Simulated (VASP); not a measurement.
# MgSiN2 (Pna2_1) in VASP: band structure with PBE

Aim: the band structure of MgSiN2 with PBE.

All numbers are computed with VASP 6.6.1; they aren't measurements. Logs are shortened: lines on timing, memory, paths and dates and some standing lists are left out, and cuts for length are marked.

### 1 The structure

It takes space group Pna2_1 (No. 33, orthorhombic). Conventional cell: a = 5.307 Å, b = 6.494 Å, c = 5.026 Å, α = 90.00°, β = 90.00°, γ = 90.00°. Mg (site symmetry 1) is surrounded by 4 N at 2.08 to 2.13 Å. Si (site symmetry 1) is surrounded by 4 N at 1.74 to 1.77 Å. N (site symmetry 1) is surrounded by 2 Si at 1.74 to 1.76 Å. N (site symmetry 1) has 2 Si at 1.77 Å as nearest neighbours.

### 2 Band structure, PBE

Input file INCAR:

```
SYSTEM = MgSiN2
ALGO = Normal ; EDIFF = 1E-6
ENCUT = 520 ; GGA = PE
ICORELEVEL = 1 ; ISIF = 2
ISMEAR = 0 ; LASPH = .TRUE.
LCHARG = .FALSE. ; LREAL = .FALSE.
LUSENCCL = .FALSE. ; LWAVE = .FALSE.
NBANDS = 46 ; NELM = 80
PREC = Accurate ; SIGMA = 0.03
```

Input file KPOINTS:

```
k-points
0
G
  6 4 6
  0 0 0
```

Input file POSCAR:

```
MgSiN2                                  
1.0
    5.3070313394      0.0000000000      0.0000000000
    0.0000000000      6.4941190675      0.0000000000
    0.0000000000      0.0000000000      5.0260928881
  Mg              Si              N             
     4     4     8
Direct
     0.0847282220096132    0.6228222480611862    0.9880998226964091
     0.9152717779903867    0.3771777519388138    0.4880998226964091
     0.4152717779903868    0.1228222480611862    0.4880998226964091
     0.5847282220096133    0.8771777519388138    0.9880998226964091
     0.0699813128944422    0.1254372743928321    0.9995428480014777
     0.9300186871055578    0.8745627256071680    0.4995428480014778
     0.4300186871055578    0.6254372743928320    0.4995428480014778
     0.5699813128944422    0.3745627256071679    0.9995428480014777
     0.0484084581668765    0.0954492892797774    0.3464111210091188
     0.9515915418331234    0.9045507107202226    0.8464111210091189
     0.4515915418331235    0.5954492892797774    0.8464111210091189
     0.5484084581668766    0.4045507107202226    0.3464111210091188
     0.1094091704045164    0.6554720051385355    0.4099462082930083
     0.8905908295954836    0.3445279948614645    0.9099462082930011
     0.3905908295954836    0.1554720051385355    0.9099462082930011
     0.6094091704045164    0.8445279948614645    0.4099462082930083
```

Input file KPOINTS_OPT:

```
explicit points
188
Reciprocal
 0.0000000000  0.0000000000  0.0000000000 1
 0.0000000000  0.0000000000  0.0357142857 1
 0.0000000000  0.0000000000  0.0714285714 1
 0.0000000000  0.0000000000  0.1071428571 1
 0.0000000000  0.0000000000  0.1428571429 1
 0.0000000000  0.0000000000  0.1785714286 1
[... 180 lines left out ...]
 0.5000000000  0.0000000000  0.0000000000 1
 0.0000000000  0.5000000000  0.0000000000 1
```

Potentials or basis: VASP PAW PBE potentials, release 64 (Mg, Si, N).

Started as:

```bash
cat potpaw_PBE.64/Mg/POTCAR potpaw_PBE.64/Si/POTCAR potpaw_PBE.64/N/POTCAR > POTCAR
mpirun -np 1 vasp_std > vasp.out
```

OUTCAR:

```text
SYSTEM = MgSiN2
   EDIFF = 1E-6
   ENCUT = 520
   GGA = PE
   ISIF = 2
   ISMEAR = 0
   LASPH = .TRUE.
   LREAL = .FALSE.
   NELM = 80
   PREC = Accurate

 ion  position               nearest neighbor table
   1  0.085  0.623  0.988-  11 2.08  10 2.09  14 2.12  13 2.13   8 3.04   6 3.06   7 3.06   2 3.11
                             2 3.11   4 3.13   4 3.13   6 3.16   7 3.16   8 3.17   5 3.23   5 3.27
   2  0.915  0.377  0.488-  12 2.08   9 2.09  13 2.12  14 2.13   7 3.04   5 3.06   8 3.06   1 3.11
                             1 3.11   3 3.13   3 3.13   5 3.16   8 3.16   7 3.17   6 3.23   6 3.27
   3  0.415  0.123  0.488-   9 2.08  12 2.09  16 2.12  15 2.13   6 3.04   8 3.06   5 3.06   4 3.11
                             4 3.11   2 3.13   2 3.13   8 3.16   5 3.16   6 3.17   7 3.23   7 3.27
   4  0.585  0.877  0.988-  10 2.08  11 2.09  15 2.12  16 2.13   5 3.04   7 3.06   6 3.06   3 3.11
                             3 3.11   1 3.13   1 3.13   7 3.16   6 3.16   5 3.17   8 3.23   8 3.27
   5  0.070  0.125  1.000-  10 1.74   9 1.76  14 1.77  15 1.77   4 3.04   2 3.06   3 3.06   6 3.09
                             6 3.09   8 3.11   8 3.11   2 3.16   3 3.16   4 3.17   1 3.23   1 3.27
   6  0.930  0.875  0.500-   9 1.74  10 1.76  13 1.77  16 1.77   3 3.04   1 3.06   4 3.06   5 3.09
                             5 3.09   7 3.11   7 3.11   1 3.16   4 3.16   3 3.17   2 3.23   2 3.27
   7  0.430  0.625  0.500-  12 1.74  11 1.76  16 1.77  13 1.77   2 3.04   4 3.06   1 3.06   8 3.09
                             8 3.09   6 3.11   6 3.11   4 3.16   1 3.16   2 3.17   3 3.23   3 3.27
   8  0.570  0.375  1.000-  11 1.74  12 1.76  15 1.77  14 1.77   1 3.04   3 3.06   2 3.06   7 3.09
                             7 3.09   5 3.11   5 3.11   3 3.16   2 3.16   1 3.17   4 3.23   4 3.27
   9  0.048  0.095  0.346-   6 1.74   5 1.76   3 2.08   2 2.09
  10  0.952  0.905  0.846-   5 1.74   6 1.76   4 2.08   1 2.09
  11  0.452  0.595  0.846-   8 1.74   7 1.76   1 2.08   4 2.09
  12  0.548  0.405  0.346-   7 1.74   8 1.76   2 2.08   3 2.09
  13  0.109  0.655  0.410-   6 1.77   7 1.77   2 2.12   1 2.13
  14  0.891  0.345  0.910-   5 1.77   8 1.77   1 2.12   2 2.13
  15  0.391  0.155  0.910-   8 1.77   5 1.77   4 2.12   3 2.13
  16  0.609  0.845  0.410-   7 1.77   6 1.77   3 2.12   4 2.13

  LATTYP: Found a simple orthorhombic cell.
 ALAT       =     5.0260928881
 B/A-ratio  =     1.0558959927
 C/A-ratio  =     1.2920809886

  Lattice vectors:

 A1 = (   0.0000000000,   0.0000000000,   5.0260928881)
 A2 = (   5.3070313394,   0.0000000000,   0.0000000000)
 A3 = (   0.0000000000,   6.4941190675,   0.0000000000)

Analysis of symmetry for initial positions (statically):
=====================================================================
 Subroutine PRICEL returns:
 Original cell was already a primitive cell.

 Routine SETGRP: Setting up the symmetry group for a
 simple orthorhombic supercell.

 Subroutine GETGRP returns: Found  4 space group operations
 (whereof  1 operations were pure point group operations)
 out of a pool of  8 trial point group operations.

The static configuration has the point symmetry C_1 .
 The point group associated with its full space group is C_2v.

Analysis of symmetry for dynamics (positions and initial velocities):
=====================================================================
 Subroutine PRICEL returns:
 Original cell was already a primitive cell.

 Routine SETGRP: Setting up the symmetry group for a
 simple orthorhombic supercell.

 Subroutine GETGRP returns: Found  4 space group operations
 (whereof  1 operations were pure point group operations)
 out of a pool of  8 trial point group operations.

The dynamic configuration has the point symmetry C_1 .
 The point group associated with its full space group is C_2v.

 Subroutine INISYM returns: Found  4 space group operations
 (whereof  1 operations are pure point group operations),
 and found     1 'primitive' translations

----------------------------------------------------------------------------------------

                                     Primitive cell

  volume of cell :     173.2217

  direct lattice vectors                    reciprocal lattice vectors
     5.307031339  0.000000000  0.000000000     0.188429262  0.000000000  0.000000000
     0.000000000  6.494119067  0.000000000     0.000000000  0.153985474  0.000000000
     0.000000000  0.000000000  5.026092888     0.000000000  0.000000000  0.198961703

  length of vectors
     5.307031339  6.494119067  5.026092888     0.188429262  0.153985474  0.198961703

  position of ions in fractional coordinates (direct lattice)
     0.084728222  0.622822248  0.988099823
     0.915271778  0.377177752  0.488099823
     0.415271778  0.122822248  0.488099823
     0.584728222  0.877177752  0.988099823
     0.069981313  0.125437274  0.999542848
     0.930018687  0.874562726  0.499542848
[... 8 lines left out ...]
     0.390590830  0.155472005  0.909946208
     0.609409170  0.844527995  0.409946208

  ion indices of the primitive-cell ions
   primitive index   ion index
                 1           1
                 2           2
                 3           3
                 4           4
                 5           5
                 6           6
[... 8 lines left out ...]
                15          15
                16          16

----------------------------------------------------------------------------------------

 KPOINTS: k-points

Automatic generation of k-mesh.
 Grid dimensions read from file:
 generate k-points for:    6    4    6

 Generating k-lattice:

  Cartesian coordinates                     Fractional coordinates (reciprocal lattice)
     0.031404877  0.000000000  0.000000000     0.166666667  0.000000000  0.000000000
     0.000000000  0.038496368  0.000000000     0.000000000  0.250000000  0.000000000
     0.000000000  0.000000000  0.033160284     0.000000000  0.000000000  0.166666667

  Length of vectors
     0.031404877  0.038496368  0.033160284

  Shift w.r.t. Gamma in fractional coordinates (k-lattice)
     0.000000000  0.000000000  0.000000000

 Subroutine IBZKPT returns following result:
 ===========================================

 Found     48 irreducible k-points:

 Following reciprocal coordinates:
            Coordinates               Weight
  0.000000  0.000000  0.000000      1.000000
  0.166667  0.000000  0.000000      2.000000
  0.333333  0.000000  0.000000      2.000000
  0.500000  0.000000  0.000000      1.000000
  0.000000  0.250000  0.000000      2.000000
  0.166667  0.250000  0.000000      4.000000
[... 16 lines left out ...]
  0.333333  0.500000  0.166667      4.000000
  0.500000  0.500000  0.166667      2.000000
 [... further k-points ...]
   k-points           NKPTS =     48   k-points in BZ     NKDIM =     48   number of bands    NBANDS=     46
   number of dos      NEDOS =    301   number of ions     NIONS =     16
   total plane-waves  NPLWV =  76800
   dimension x,y,z NGX =    40 NGY =   48 NGZ =   40
   dimension x,y,z NGXF=    80 NGYF=   96 NGZF=   80
   ions per type =               4   4   8
   NGX,Y,Z   is equivalent  to a cutoff of  12.53, 12.29, 13.23 a.u.
   NGXF,Y,Z  is equivalent  to a cutoff of  25.06, 24.58, 26.46 a.u.
 SYSTEM =  MgSiN2
   PREC   = accura    normal or accurate (medium, high low for compatibility)
   ISTART =      0    job   : 0-new  1-cont  2-samecut
   ICHARG =      2    charge: 1-file 2-atom 10-const
   ISPIN  =      1    spin polarized calculation?
   LNONCOLLINEAR =      F non collinear calculations
   LSORBIT =      F    spin-orbit coupling
   LASPH  =      T    aspherical Exc in radial PAW
   ENCUT  =  520.0 eV  38.22 Ry    6.18 a.u.   9.87 12.07  9.35*2*pi/ulx,y,z
   NELM   =     80;   NELMIN=  2; NELMDL= -5     # of ELM steps
   EDIFF  = 0.1E-05   stopping-criterion for ELM
   LREAL  =      F    real-space projection
   EDIFFG = 0.1E-04   stopping-criterion for IOM
   NSW    =      0    number of steps for IOM
   IBRION =     -1    ionic relax: 0-MD 1-quasi-New 2-CG
   NFREE  =      0    steps in history (QN), initial steepest desc. (CG)
   ISIF   =      2    stress and relaxation
   ISYM   =      2    0-nonsym 1-usesym 2-fastsym
   POTIM  = 0.5000    time-step for ionic-motion
   TEBEG  =    0.0;   TEEND  =   0.0 temperature during run
   PSTRESS=    0.0 pullay stress
   NELECT =      64.0000    total number of electrons
   NUPDOWN=      -1.0000    fix difference up-down
   EMIN   =  10.00;   EMAX   =-10.00  energy-range for DOS
   EFERMI =   0.00;   METHOD = LEGACY
   ISMEAR =     0;   SIGMA  =   0.03  broadening in eV -4-tet -1-fermi 0-gaus
   EFERMI_NEDOS =   21; number of points for ismear=-14 and -15
   IALGO  =     38    algorithm
   IMIX   =      4    mixing-type and parameters
     AMIX     =   0.40;   BMIX     =  1.00
     AMIX_MAG =   1.60;   BMIX_MAG =  1.00
  volume/ion in A,a.u.               =      10.83        73.06
  Fermi-wavevector in a.u.,A,eV,Ry     =   1.174719  2.219897 18.775562  1.379965
  Thomas-Fermi vector in A             =   2.311112
   LORBIT       =      0    0 simple, 1 ext, 2 COOP (PROOUT), +10 PAW based schemes
   GGA     = PE    functional components
   LHFCALC =     F    Hartree Fock is set to
   AEXX    =    0.0000 exact exchange contribution
   IVDW    =     0    specifies the selected vdW correction
   LEPSILON=     F    determine dielectric tensor
   LRPA    =     F    only Hartree local field effects (RPA)
 non-spin polarized calculation
 Gauss-broadening in eV      SIGMA  =   0.03
  energy-cutoff  :      520.00
  volume of cell :      173.22
 maximum number of plane-waves:      4688
 NGX is ok and might be reduce to    40
   NGX = 19   NGY = 25   NGZ = 19

 number of electron      63.9999999 magnetization

 Free energy of the ion-electron system (eV)
  ---------------------------------------------------
  ext. energy  EPLUGINS =         0.00000000
  ---------------------------------------------------
  free energy    TOTEN  =      -113.31176502 eV

  energy without entropy =     -113.31176502  energy(sigma->0) =     -113.31176502

 the core state eigenenergies are
   1-  1s  -1247.7608  2s    -68.3075  2p    -35.0583
   2-  1s  -1247.7608  2s    -68.3075  2p    -35.0583
   3-  1s  -1247.7608  2s    -68.3075  2p    -35.0583
   4-  1s  -1247.7608  2s    -68.3075  2p    -35.0583
   5-  1s  -1774.3102  2s   -127.9435  2p    -83.9892
   6-  1s  -1774.3102  2s   -127.9435  2p    -83.9892
   7-  1s  -1774.3102  2s   -127.9435  2p    -83.9892
   8-  1s  -1774.3102  2s   -127.9435  2p    -83.9892
   9-  1s   -369.0696
  10-  1s   -369.0696
  11-  1s   -369.0696
  12-  1s   -369.0696
  13-  1s   -369.2955
  14-  1s   -369.2955
  15-  1s   -369.2955
  16-  1s   -369.2955

 E-fermi :   5.1561     XC(G=0): -10.6440

 val. band max:        4.9547462904   @ k =   0.0000   0.5000   0.5000
 cond. band min:       8.9529931145   @ k =   0.0000   0.0000   0.0000
 fundamental gap:      3.9982468241
 Fermi energy:         5.1560849672

 k-point     1 :       0.0000    0.0000    0.0000
  band No.  band energies     occupation
      1     -11.1571      2.00000
      2      -9.7209      2.00000
      3      -9.6007      2.00000
      4      -8.3199      2.00000
      5      -8.3116      2.00000
      6      -8.1613      2.00000
[... 1117 lines left out ...]
     43      13.5708      0.00000
     44      13.8356      0.00000

 [... further k-points ...]

 [bands above 44 left out]

------------------------ aborting loop because EDIFF is reached ----------------------------------------

  FORCE on cell =-STRESS in cart. coord.  units (eV):
  Direction    XX          YY          ZZ          XY          YZ          ZX
  --------------------------------------------------------------------------------------
  -------------------------------------------------------------------------------------
  Total        0.1198959      0.1007201      0.0786333      0.0000000      0.0000000      0.0000000
  in kB        1.1089512      0.9315889      0.7273017      0.0000000      0.0000000      0.0000000
  external PRESSURE =       0.9226139 kB  Pullay stress =       0.0000000 kB

 VOLUME and BASIS-vectors are now :
 -----------------------------------------------------------------------------
  energy-cutoff  :      520.00
  volume of cell :      173.22
      direct lattice vectors                 reciprocal lattice vectors
     5.307031339  0.000000000  0.000000000     0.188429262  0.000000000  0.000000000
     0.000000000  6.494119067  0.000000000     0.000000000  0.153985474  0.000000000
     0.000000000  0.000000000  5.026092888     0.000000000  0.000000000  0.198961703

 POSITION                                       TOTAL-FORCE (eV/Angst)
 -----------------------------------------------------------------------------------
      0.44966      4.04468      4.96628         0.001737     -0.001227      0.000741
      4.85738      2.44944      2.45324        -0.001737      0.001227      0.000741
      2.20386      0.79762      2.45324        -0.001737     -0.001227      0.000741
      3.10317      5.69650      4.96628         0.001737      0.001227      0.000741
      0.37139      0.81460      5.02380         0.002202     -0.000535      0.001682
      4.93564      5.67951      2.51075        -0.002202      0.000535      0.001682
[... 8 lines left out ...]
      2.07288      1.00965      4.57347        -0.001815     -0.000839     -0.000733
      3.23415      5.48447      2.06043         0.001815      0.000839     -0.000733
 -----------------------------------------------------------------------------------
    total drift:                                0.000000      0.000000      0.000801

  FREE ENERGIE OF THE ION-ELECTRON SYSTEM (eV)
  ---------------------------------------------------
  free  energy   TOTEN  =      -113.3117650224 eV

  energy  without entropy=     -113.3117650224  energy(sigma->0) =     -113.31176502
```

Wall time 20 min (1 × NVIDIA H100 80GB with 1 thread of AMD EPYC 7R13 (Zen 3), shared host); peak memory 1.7 GiB.

Results:

```
Free energy             : -113.3118 eV
Pressure                : 0.1 GPa
Band gap on the k mesh  : 4.00 eV, indirect (least direct gap 4.41 eV)
Band gap along the path : 4.00 eV, indirect (least direct gap 4.41 eV)
```

Forces in eV/Å, atoms in the order of the input:
```
Mg   0.002 -0.001  0.001
Mg  -0.002  0.001  0.001
Mg  -0.002 -0.001  0.001
Mg   0.002  0.001  0.001
Si   0.002 -0.001  0.002
Si  -0.002  0.001  0.002
Si  -0.002 -0.001  0.002
Si   0.002  0.001  0.002
N    0.000  0.001 -0.002
N    0.000 -0.001 -0.002
N    0.000  0.001 -0.002
N    0.000 -0.001 -0.002
N    0.002 -0.001 -0.001
N   -0.002  0.001 -0.001
N   -0.002 -0.001 -0.001
N    0.002  0.001 -0.001
```

Levels at the corners of the path, in eV from the valence-band top:
| point | band 30 | band 31 | band 32 | band 33 | band 34 | band 35 |
| --- | --- | --- | --- | --- | --- | --- |
| Γ | -0.55 | -0.49 | -0.41 | 4.00 | 5.39 | 5.55 |
| X | -0.67 | -0.42 | -0.42 | 5.29 | 5.29 | 5.80 |
| X | -0.67 | -0.42 | -0.42 | 5.29 | 5.29 | 5.80 |
| S | -0.46 | -0.46 | -0.46 | 5.34 | 5.34 | 5.34 |
| S | -0.46 | -0.46 | -0.46 | 5.34 | 5.34 | 5.34 |
| Y | -0.44 | -0.41 | -0.41 | 5.13 | 5.13 | 6.02 |
| Y | -0.44 | -0.41 | -0.41 | 5.13 | 5.13 | 6.02 |
| Γ | -0.55 | -0.49 | -0.41 | 4.00 | 5.39 | 5.55 |
| Γ | -0.55 | -0.49 | -0.41 | 4.00 | 5.39 | 5.55 |
| Z | -0.76 | -0.75 | -0.75 | 5.15 | 5.15 | 5.69 |
| Z | -0.76 | -0.75 | -0.75 | 5.15 | 5.15 | 5.69 |
| U | -0.76 | 0.00 | 0.00 | 5.90 | 5.90 | 6.42 |
| U | -0.76 | 0.00 | 0.00 | 5.90 | 5.90 | 6.42 |
| R | -0.41 | -0.37 | -0.37 | 5.39 | 5.39 | 6.17 |
| R | -0.41 | -0.37 | -0.37 | 5.39 | 5.39 | 6.17 |
| T | -0.64 | -0.38 | -0.38 | 6.11 | 6.11 | 6.34 |
| T | -0.64 | -0.38 | -0.38 | 6.11 | 6.11 | 6.34 |
| Z | -0.76 | -0.75 | -0.75 | 5.15 | 5.15 | 5.69 |
| Y | -0.44 | -0.41 | -0.41 | 5.13 | 5.13 | 6.02 |
| T | -0.64 | -0.38 | -0.38 | 6.11 | 6.11 | 6.34 |
| U | -0.76 | 0.00 | 0.00 | 5.90 | 5.90 | 6.42 |
| X | -0.67 | -0.42 | -0.42 | 5.29 | 5.29 | 5.80 |
| S | -0.46 | -0.46 | -0.46 | 5.34 | 5.34 | 5.34 |
| R | -0.41 | -0.37 | -0.37 | 5.39 | 5.39 | 6.17 |

Core levels (eV, on the scale of the bands):
```tsv
atom	levels
1 Mg	1s -1247.8, 2s -68.3, 2p -35.1
2 Mg	1s -1247.8, 2s -68.3, 2p -35.1
3 Mg	1s -1247.8, 2s -68.3, 2p -35.1
4 Mg	1s -1247.8, 2s -68.3, 2p -35.1
5 Si	1s -1774.3, 2s -127.9, 2p -84.0
6 Si	1s -1774.3, 2s -127.9, 2p -84.0
```
